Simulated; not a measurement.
# YN (Fm-3m): notebook

One crystal, YN, is run at these levels: PBE0; tasks: single point, relaxation of cell and atoms.

Program: an electronic-structure code. These are calculated values, not measurements. Logs are shortened: lines on timing, memory, paths and dates and some standing lists are left out, and cuts for length are marked.

### Step 1. Starting point

Symmetry: Fm-3m, No. 225, cubic system. Conventional cell: a = 4.877 Å, b = 4.877 Å, c = 4.877 Å, α = 90.00°, β = 90.00°, γ = 90.00°. Y (site symmetry m-3m) has 6 N at 2.44 Å as nearest neighbours. N (site symmetry m-3m) has 6 Y at 2.44 Å as nearest neighbours.

### Step 2. Single point, PBE0

Contents of input:

```
crystal:
  lattice:
    - [0.0, 2.4385, 2.4385]
    - [2.4385, 0.0, 2.4385]
    - [2.4385, 2.4385, 0.0]
  atoms:
    - { symbol: "Y", position: [0.0, 0.0, 0.0] }
    - { symbol: "N", position: [0.5, 0.5, 0.5] }
hamiltonian:
  xc: pbe0
  pseudopotentials: { kind: paw }
kpoints:
  mp_grid: { grid: [5, 5, 5] }
scf:
  occupations: { method: fermi_dirac, width: 0.05 }
output:
  forces: true
  stress: true
  eigenvalues: true
```

Potentials or basis: built-in PAW.

Standard output:

```text
Warning: output.stress: scf.convergence.dr2_threshold = 1e-7 eV (the SCF's general default) is looser than the 2e-10 eV advised for a printed stress (1e-10 eV for each atom of the cell: 2). What an SCF threshold leaves in a stress goes as its square root, and in the free energy as the threshold itself, and one threshold admits the most on a small cell: of the crystals measured, under no hybrid functional and no lock of the moments, on runs that ended without the residual-converged pass, on stresses that held no estimate of that error, the worst erred by over 100 MPa in a component at 1e-7 eV an atom and by under 5 at 1e-10. Set scf.convergence.dr2_threshold to 2e-10 eV or tighter. The threshold is an SCF's pass mark: one that does not reach it within its budget of iterations ends unconverged, or closes short of it on a stop that the run arms, and scf.convergence.dr2_threshold's page says what that costs each kind of run
Warning: output.stress: scf.exx.energy_threshold = 1e-6 eV is looser than the 2e-8 eV advised for a stress under a hybrid functional (1e-8 eV for each atom of the cell: 2). Every SCF of the exchange loop can meet its threshold on dr2 while the loop round them stops early: no threshold on dr2 bounds what that leaves in the stress. Set scf.exx.energy_threshold to 2e-8 eV or tighter. The threshold is the loop's pass mark: a loop that does not reach it within its budget of cycles ends unconverged, and scf.exx.energy_threshold's page has the law
GPUs: using 1 of 1 available (devices: 1).
Engine: dft, x86_64-unknown-linux-gnu
Pseudopotentials: kind: paw
Pseudopotential: Y, paw, valence charge 11, recommended cutoff 420 eV (normal), Y.paw
Pseudopotential: N, paw, valence charge 5, recommended cutoff 420 eV (normal), N.paw
Functional definition: PBE0
  parameter a = 0.25
  parameter kappa = 0.804
  parameter beta = 0.06672455060314922
  exchange = (1 - a)*pbe_x(kappa = kappa, mu = beta*pi^2/3) + a*exact_x
  correlation = pbe_c(beta = beta)
device memory: the entry about to start is reckoned to put 0.5 GiB on a device that reports 40.4 GiB free (of which the cap on the GPU budget leaves the run 18.0 GiB)
GPU FFT provider: cuFFT
GPU libraries: cuBLAS 13.8.2, cuFFT 12.4.0, cuSOLVER 12.3.4
Crystal: 2 atoms, lattice volume = 29.000 Å³
Basis set: ecut = 420 eV, 537 PW (Γ), exchange–correlation on 48×48×48 points (8 copies of the dense FFT grid, shifted against one another)
Bands: 12, of which v1, the nominal top of the filled ones, is band 8 counted from 1 (7 counted from 0)
Symmetry: 48 space group operations
Space group: Fm-3m (ITA 225), of the structure as read, at distance tolerance 3.1e-5 Å
k-points: 10 of 125
Non-local potential: Y, projectors of the file, l = 0: 3, l = 1: 2, l = 2: 2, l = 3: 1
Non-local potential: N, projectors of the file, l = 0: 2, l = 1: 2, l = 2: 1
PAW form: soft (Blöchl's): semilocal exchange-correlation on the pseudo side does not see the compensation charge
PAW frozen core: Y, regenerated for the run's functional, and the local potential with it (the file was generated under x = pbe(κ = 0.804, μ = 0.2195149727645171), c = pbe(β = 0.06672455060314922))
PAW frozen core: N, regenerated for the run's functional, and the local potential with it (the file was generated under x = pbe(κ = 0.804, μ = 0.2195149727645171), c = pbe(β = 0.06672455060314922))
PAW one-centre angular grid: Y, 590 points (default); XC on 64 Gauss nodes
PAW one-centre angular grid: N, 110 points (default); XC on 64 Gauss nodes
Initial density: superposition of atomic densities (neutral atoms: chi_scale 0, normalization atom), corrected by the library's trained network
Initial wavefunctions: pseudopotential atomic-orbital guess
GPU buffer pool allocated for 13824 grid points (all kernels)
GPU transforms: local potential and band sums: pruned to the plane-wave sphere, on 24×24×24
Functional: x = pbe(κ = 0.804, μ = 0.2195149727645171), c = pbe(β = 0.06672455060314922), warm-up for x = 0.75 pbe(κ = 0.804, μ = 0.2195149727645171) + 0.25 exact, c = pbe(β = 0.06672455060314922)
SCF iter   1: F=—  HF=-4236.053246 eV  |F-HF|=—  |Δ(HF+E_count)|=         —  Δρ=2.28e-3  dr2=2.16e-3  ethr=1.77e-3  ⟨swp⟩=5.0  Hψ=476  notcnv=0
preconditioner: auto → none  [insulator: Δε(μ)=0.377 eV  Ē_g=17.019 eV  σ=0.050 eV  W_gap=0.95  n_scr=8 (ndim 8)  ℏωp=25.8 eV  f_vac=0.000  D(μ)=0.06/eV (n_scr^D=0)]
iter 2 solved again at ethr=9.35e-7 eV; its pass at ethr=1.35e-5 eV (dr2=1.50e-4 eV) is discarded
SCF iter   2: F=—  HF=-4236.053020 eV  |F-HF|=—  |Δ(HF+E_count)|=   2.26e-4  Δρ=5.81e-4  dr2=1.40e-4  ethr=9.35e-7  ⟨swp⟩=2.7  Hψ=499  notcnv=0
SCF iter   3: F=-4236.053006 eV  HF=-4236.053005 eV  |F-HF|=1.41e-6  |Δ(HF+E_count)|=   1.51e-5  Δρ=1.33e-4  dr2=2.26e-6  ethr=8.75e-7  ⟨swp⟩=2.9  Hψ=223  notcnv=0
SCF 1 stopped early in 3 iterations: F = -4236.053006 eV  dr2 = 2.26e-6
device memory: the entry about to start is reckoned to put 1.2 GiB on a device that reports 40.4 GiB free (of which the cap on the GPU budget leaves the run 18.0 GiB)
GPU FFT provider: cuFFT
GPU libraries: cuBLAS 13.8.2, cuFFT 12.4.0, cuSOLVER 12.3.4
Initial density: handed on by an earlier stage of this run
Initial wavefunctions: those handed on with the density
GPU buffer pool allocated for 13824 grid points (all kernels)
GPU transforms: local potential and band sums: pruned to the plane-wave sphere, on 24×24×24
Functional: x = 0.75 pbe(κ = 0.804, μ = 0.2195149727645171) + 0.25 exact, c = pbe(β = 0.06672455060314922)
Exchange kernel: α = 0.2500, full range, Wigner–Seitz truncation, v(0) = 8180.5844 eV·Å³, q-mesh 5×5×5, nearest image of the exchange supercell L = 17.24 Å, pair-density grid 15×15×15, without the augmentation charges, whose exchange is taken in its separable form by FFT convolution over the k-point mesh (sized by the pseudopotential files, 20×20×20 at the most), smooth part of the exact exchange by density-matrix convolution in up to 962.6 MiB of GPU memory as planned if the GPU has room (build and FFT work areas not counted)
Frozen-core exchange: fock
SCF iter   1: F=—  HF=-4238.379372 eV  |F-HF|=—  |Δ(HF+E_count)|=         —  Δρ=8.65e-3  dr2=3.63e-2  ethr=1.41e-7  ⟨swp⟩=7.5  Hψ=650  notcnv=0
preconditioner: auto → none  [insulator: Δε(μ)=2.023 eV  Ē_g=20.017 eV  σ=0.050 eV  W_gap=1.00  n_scr=8 (ndim 8)  ℏωp=25.8 eV  f_vac=0.000  D(μ)=0.00/eV (n_scr^D=0)]
SCF iter   2: F=—  HF=-4238.378698 eV  |F-HF|=—  |Δ(HF+E_count)|=   6.74e-4  Δρ=5.70e-3  dr2=4.51e-3  ethr=1.41e-7  ⟨swp⟩=5.8  Hψ=528  notcnv=0
SCF iter   3: F=—  HF=-4238.378427 eV  |F-HF|=—  |Δ(HF+E_count)|=   2.70e-4  Δρ=2.67e-3  dr2=8.96e-4  ethr=1.41e-7  ⟨swp⟩=4.5  Hψ=361  notcnv=0
SCF iter   4: F=—  HF=-4238.378370 eV  |F-HF|=—  |Δ(HF+E_count)|=   5.77e-5  Δρ=1.36e-3  dr2=6.57e-4  ethr=1.41e-7  ⟨swp⟩=4.9  Hψ=367  notcnv=0
SCF iter   5: F=-4238.378136 eV  HF=-4238.378137 eV  |F-HF|=1.36e-6  |Δ(HF+E_count)|=   2.33e-4  Δρ=1.21e-4  dr2=1.98e-6  ethr=1.41e-7  ⟨swp⟩=4.9  Hψ=289  notcnv=0
SCF 2 stopped early in 5 iterations: F = -4238.378136 eV  dr2 = 1.98e-6
hybrid outer 1: dexx = +1.302e-2 eV, tail = 1.55e-5 eV
GPU FFT provider: cuFFT
GPU libraries: cuBLAS 13.8.2, cuFFT 12.4.0, cuSOLVER 12.3.4
GPU buffer pool allocated for 13824 grid points (all kernels)
GPU transforms: local potential and band sums: pruned to the plane-wave sphere, on 24×24×24
Exchange kernel: α = 0.2500, full range, Wigner–Seitz truncation, v(0) = 8180.5844 eV·Å³, q-mesh 5×5×5, nearest image of the exchange supercell L = 17.24 Å, pair-density grid 15×15×15, without the augmentation charges, whose exchange is taken in its separable form by FFT convolution over the k-point mesh (sized by the pseudopotential files, 20×20×20 at the most), smooth part of the exact exchange by density-matrix convolution in up to 962.6 MiB of GPU memory as planned if the GPU has room (build and FFT work areas not counted)
Frozen-core exchange: fock
SCF iter   1: F=—  HF=-4238.378199 eV  |F-HF|=—  |Δ(HF+E_count)|=         —  Δρ=8.94e-5  dr2=7.74e-7  ethr=4.85e-7  ⟨swp⟩=4.2  Hψ=330  notcnv=0
preconditioner: auto → none  [insulator: Δε(μ)=1.963 eV  Ē_g=20.013 eV  σ=0.050 eV  W_gap=1.00  n_scr=8 (ndim 8)  ℏωp=25.8 eV  f_vac=0.000  D(μ)=0.00/eV (n_scr^D=0)]
SCF iter   2: F=—  HF=-4238.378199 eV  |F-HF|=—  |Δ(HF+E_count)|=   1.57e-8  Δρ=4.24e-5  dr2=1.94e-7  ethr=4.63e-9  ⟨swp⟩=3.3  Hψ=232  notcnv=0
SCF iter   3: F=—  HF=-4238.378199 eV  |F-HF|=—  |Δ(HF+E_count)|=   1.22e-8  Δρ=2.79e-5  dr2=2.52e-7  ethr=1.21e-9  ⟨swp⟩=3.4  Hψ=273  notcnv=0
SCF iter   4: F=—  HF=-4238.378199 eV  |F-HF|=—  |Δ(HF+E_count)|=   7.93e-8  Δρ=1.22e-5  dr2=4.32e-8  ethr=1.21e-9  ⟨swp⟩=2.0  Hψ=200  notcnv=0
SCF iter   5: F=-4238.378198 eV  HF=-4238.378198 eV  |F-HF|=1.18e-9  |Δ(HF+E_count)|=   1.24e-8  Δρ=1.92e-6  dr2=1.39e-9  ethr=2.63e-10  ⟨swp⟩=3.5  Hψ=294  notcnv=0
SCF 3 converged in 5 iterations: F = -4238.378198 eV  dr2 = 1.39e-9
  Residual-converged pass: ⟨swp⟩=3.0  Hψ=231  notcnv=0  max |occ|·‖R‖ = 2.1e-6 eV (tolerance 2.4e-6 eV)  dr2=1.47e-9  dr2_onsite=5.19e-11  max |Δocc| = 1.3e-19
hybrid outer 2: dexx = +3.623e-7 eV, tail = 9.53e-9 eV, Δε = 1.98e-3 eV (about 5.47e-5 eV left of the loop's levels)
hybrid SCF converged: 2 outer / 10 inner (+3 warm-up), last move |dexx| = 3.62e-7 eV, tail = 9.53e-9 eV
Stability not checked: this state was not tested for a lower state beside it, because the functional holds exact exchange (a hybrid, or Hartree-Fock), whose exchange loop this test does not read (fock_operator; see scf.lower_state_search)
Free energy (F): -4238.378199 eV
Frozen-core exchange: fock
Harris-Foulkes:  -4238.378199 eV  (|F-HF|=1.18e-9)
Internal energy: -4238.378199 eV  (E = F + TS)
E sigma→0 (E₀):  -4238.378199 eV
Fermi energy:    12.087868 eV
--- Per-component energies (eV) ---
  E_band       = -82.029772
  E_kinetic    = 437.464667
  E_local      = -598.275722  (includes V_loc(G=0)·N_el)
  E_nonlocal   = 93.601621
  E_hartree    = 184.464487
  E_xc         = -181.990827
  E_vxc        = -215.003554  (∫ρ·V_xc dr)
  E_exx        = -47.407861  (= α·E_x^exact, valence–valence)
  E_paw        = -2960.675881  (= ΣΔE_a)
  E_vpaw       = -73.930193  (= ΣTr[D̂ρ^β])
  E_aug_tail   = 0.000095  (compensation charges beyond the density's cutoff)
  E_ewald      = -1165.170300
  E_core_change = -0.388477  (= ΣΔE_core)
  E_smearing   = -0.000000  (= −TS)
  E_closure    = -0.000000  (closes the sum)
  Σ components = -4238.378199   (vs F -4238.378199, Δ=9.09e-13)
--- Forces (eV/Å), atoms counted from 1 ---
  atom   1  Y      0.00000000    -0.00000000    -0.00000000
  atom   2  N      0.00000000    -0.00000000     0.00000000
  max |Σ_I F_I| component: 2.35e-29 eV/Å
--- Stress (GPa, compression-positive) ---
        0.774279      -0.000000       0.000000
        0.000000       0.774279       0.000000
       -0.000000       0.000000       0.774279
  P = ⅓ Tr σ = 0.7743 GPa (7.743 kbar)
--- Band table (eV; the first three rows and the last of 10) ---
  k-point 0: bands = ["-32.4554", "-10.7297", "-10.7297", "-10.7297", "-3.3243", "11.1236", "11.1236", "11.1236", "16.1617", "16.1617", "16.1617", "17.1839"]
  k-point 1: bands = ["-32.4095", "-11.2314", "-10.7596", "-10.7596", "-2.6134", "9.1153", "9.9893", "9.9893", "16.4336", "17.1460", "17.1460", "19.1273"]
  k-point 2: bands = ["-32.3340", "-11.9227", "-10.8070", "-10.8070", "-1.5050", "6.8821", "8.7590", "8.7590", "18.0273", "19.2497", "19.2497", "20.4130"]
  k-point 9: bands = ["-32.2892", "-11.5924", "-11.2603", "-11.0500", "-2.1868", "8.3407", "9.2025", "9.4958", "16.1121", "18.4760", "20.5949", "20.8856"]
```

It took 14 s on 1 × NVIDIA H100 80GB HBM3 with 2 threads of AMD EPYC 7R13 (Zen 3), shared host; peak memory 1.5 GiB.

Results:

| Quantity | Value |
| --- | --- |
| Free energy | -4238.3782 eV |
| Pressure | 0.8 GPa |
| Band gap on the k mesh | 1.96 eV, indirect (least direct gap 2.48 eV) |

Levels at points of the mesh, in eV from the valence-band top:
| k point | band 4 | band 5 | band 6 | band 7 | band 8 | band 9 | band 10 | band 11 | band 12 |
| --- | --- | --- | --- | --- | --- | --- | --- | --- | --- |
| (0.00, 0.00, 0.00) | -21.85 | -14.45 | 0.00 | 0.00 | 0.00 | 5.04 | 5.04 | 5.04 | 6.06 |

Caveat: the k mesh is coarse (spacing up to 0.45 Å⁻¹), so the values aren't converged, least of all with exact exchange; odd divisions of the mesh miss points on the zone boundary, where band edges often lie, so the gap on the mesh can be too wide; the PAW data sets come from PBE, with cores solved anew for the run's functional, which leaves a small shift of forces and pressure; the thresholds are loose for stress. A k mesh can miss the band edges.

### Step 3. Relaxation of cell and atoms, PBE0

Changes to input since step 2:

```diff
@@ -19 +19,5 @@
   eigenvalues: true
+relax:
+  f_tol: 0.01
+  max_steps: 40
+  cell: { stress_tol: 0.05 }
```

Potentials or basis: built-in PAW.

Standard output:

```text
GPUs: using 1 of 1 available (devices: 1).
[... 10 set-up lines as earlier in the session ...]
device memory: the entry about to start is reckoned to put 0.5 GiB on a device that reports 39.5 GiB free (of which the cap on the GPU budget leaves the run 18.0 GiB)
GPU FFT provider: cuFFT
GPU libraries: cuBLAS 13.8.2, cuFFT 12.4.0, cuSOLVER 12.3.4
Crystal: 2 atoms, lattice volume = 29.000 Å³
Basis set: ecut = 420 eV, 537 PW (Γ), exchange–correlation on 48×48×48 points (8 copies of the dense FFT grid, shifted against one another)
Bands: 12, of which v1, the nominal top of the filled ones, is band 8 counted from 1 (7 counted from 0)
[... 2 set-up lines as earlier in the session ...]
k-points: 10 of 125
[... 9 set-up lines as earlier in the session ...]
GPU buffer pool allocated for 13824 grid points (all kernels)
GPU transforms: local potential and band sums: pruned to the plane-wave sphere, on 24×24×24
[... 1 set-up line as earlier in the session ...]
[... 182 lines left out ...]
basis re-selected at this cell: Δ(F+E_penalty+E_count) = -4.250e-5 eV, ΔP = +0.012 GPa vs the last step (what re-selecting the basis moved, of the pressure what is left beyond the Pulay correction that the steps carried, after the strain that the cell walked since its last selection, with what the two solves' SCF thresholds leave and, on support functions, any second-order correction that the steps lacked; it is no measure of the basis error at this ecutwfc). This SCF's stress stands 5.92e-3 GPa from its target on what of the cell is left free (relax.cell.stress_tol is 5.00e-2 GPa) and its largest allowed force component is 4.34e-30 eV/Å (relax.f_tol is 1.00e-2 eV/Å): within both
hybrid SCF converged: 2 outer / 6 inner (+0 warm-up), last move |dexx| = 1.52e-12 eV, tail = 2.92e-13 eV
Stability not checked: this state was not tested for a lower state beside it, because the functional holds exact exchange (a hybrid, or Hartree-Fock), whose exchange loop this test does not read (fock_operator; see scf.lower_state_search)
Free energy (F): -4238.378369 eV
Frozen-core exchange: fock
Harris-Foulkes:  -4238.378369 eV  (|F-HF|=9.09e-13)
Internal energy: -4238.378369 eV  (E = F + TS)
E sigma→0 (E₀):  -4238.378369 eV
Fermi energy:    12.030731 eV
--- Per-component energies (eV) ---
  E_band       = -83.113463
  E_kinetic    = 437.203253
  E_local      = -600.369884  (includes V_loc(G=0)·N_el)
  E_nonlocal   = 93.573830
  E_hartree    = 185.040310
  E_xc         = -181.930037
  E_vxc        = -214.922517  (∫ρ·V_xc dr)
  E_exx        = -47.386919  (= α·E_x^exact, valence–valence)
  E_paw        = -2960.655119  (= ΣΔE_a)
  E_vpaw       = -73.905021  (= ΣTr[D̂ρ^β])
  E_aug_tail   = 0.000095  (compensation charges beyond the density's cutoff)
  E_ewald      = -1163.465420
  E_core_change = -0.388477  (= ΣΔE_core)
  E_smearing   = -0.000000  (= −TS)
  E_closure    = -0.000000  (closes the sum)
  Σ components = -4238.378369   (vs F -4238.378369, Δ=-9.09e-13)
--- Forces (eV/Å), atoms counted from 1 ---
  atom   1  Y      0.00000000    -0.00000000     0.00000000
  atom   2  N      0.00000000    -0.00000000    -0.00000000
  max |Σ_I F_I| component: 1.13e-29 eV/Å
--- Stress (GPa, compression-positive) ---
        0.005924      -0.000000      -0.000000
       -0.000000       0.005924      -0.000000
       -0.000000      -0.000000       0.005924
  P = ⅓ Tr σ = 0.0059 GPa (0.059 kbar)
--- Band table (eV; the first three rows and the last of 10) ---
  k-point 0: bands = ["-32.5361", "-10.8142", "-10.8142", "-10.8142", "-3.3737", "11.0631", "11.0631", "11.0631", "16.0936", "16.0936", "16.0936", "17.0789"]
  k-point 1: bands = ["-32.4911", "-11.3072", "-10.8438", "-10.8438", "-2.6713", "9.0588", "9.9351", "9.9351", "16.3620", "17.0729", "17.0729", "19.0228"]
  k-point 2: bands = ["-32.4172", "-11.9883", "-10.8906", "-10.8906", "-1.5738", "6.8334", "8.7108", "8.7108", "17.9469", "19.1646", "19.1646", "20.3154"]
  k-point 9: bands = ["-32.3731", "-11.6634", "-11.3369", "-11.1296", "-2.2440", "8.2849", "9.1456", "9.4342", "16.0437", "18.3950", "20.4932", "20.7906"]
--- Relaxed structure (3 steps of the walk, 2 accepted, 1 SCFs on fresh bases) ---
  F+E_penalty+E_count = -4238.37836911 eV   max|allowed force component| = 4.339e-30 eV/Å   (the final SCF, on the basis selected at the relaxed cell)
  cell:  # Å, volume = 29.1277 Å³
    - [0.0, 2.4420732468778312, 2.4420732468778312]
    - [2.4420732468778312, -1.0291194545914819e-34, 2.4420732468778312]
    - [2.4420732468778312, 2.4420732468778312, 1.0090293585667543e-34]
  atoms:
    - { symbol: Y, position: [1.7677403832014328e-47, -1.5993841562298678e-47, -2.8901152296785327e-47] }
    - { symbol: N, position: [0.5, 0.5, 0.5] }
```

It took 36 s on 1 × NVIDIA H100 80GB HBM3 with 2 threads of AMD EPYC 7R13 (Zen 3), shared host; peak memory 1.5 GiB.

What came out:

| Property | Result |
| --- | --- |
| Free energy | -4238.3784 eV |
| Relaxed volume | 14.56 Å³/atom |
| Relaxed cell | a = 3.454 Å, b = 3.454 Å, c = 3.454 Å, α = 60.00°, β = 60.00°, γ = 60.00° |
| Space group after relaxing (to 0.05 Å) | Fm-3m (No. 225) |
| Energy gained by relaxing | 0.1 meV/atom |
| Ionic steps | 3 |
| Pressure after relaxing | 0.0 GPa |
| Band gap on the k mesh | 1.97 eV, indirect (least direct gap 2.49 eV) |

The path:
```tsv
step	energy change (eV)	largest force (eV/Å)	volume (Å³)
1	0.0000	0.0000	29.00
2	-0.0001	0.0000	29.13
3	-0.0002	0.0000	29.13
```

Final structure:
```
CELL_PARAMETERS angstrom
0.00000 2.44207 2.44207
2.44207 0.00000 2.44207
2.44207 2.44207 0.00000
ATOMIC_POSITIONS crystal
Y 0.00000 0.00000 0.00000
N 0.50000 0.50000 0.50000
```

Levels at points of the mesh, in eV from the valence-band top:
| k point | band 5 | band 6 | band 7 | band 8 | band 9 | band 10 | band 11 | band 12 |
| --- | --- | --- | --- | --- | --- | --- | --- | --- |
| (0.00, 0.00, 0.00) | -14.44 | 0.00 | 0.00 | 0.00 | 5.03 | 5.03 | 5.03 | 6.02 |

Caveat: the k mesh is coarse (spacing up to 0.45 Å⁻¹), so the values aren't converged, least of all with exact exchange; odd divisions of the mesh miss points on the zone boundary, where band edges often lie, so the gap on the mesh can be too wide; the plane-wave basis is chosen anew once the cell has moved, so the energies of steps on either side of that aren't comparable; the PAW data sets come from PBE, with cores solved anew for the run's functional, which leaves a small shift of forces and pressure.
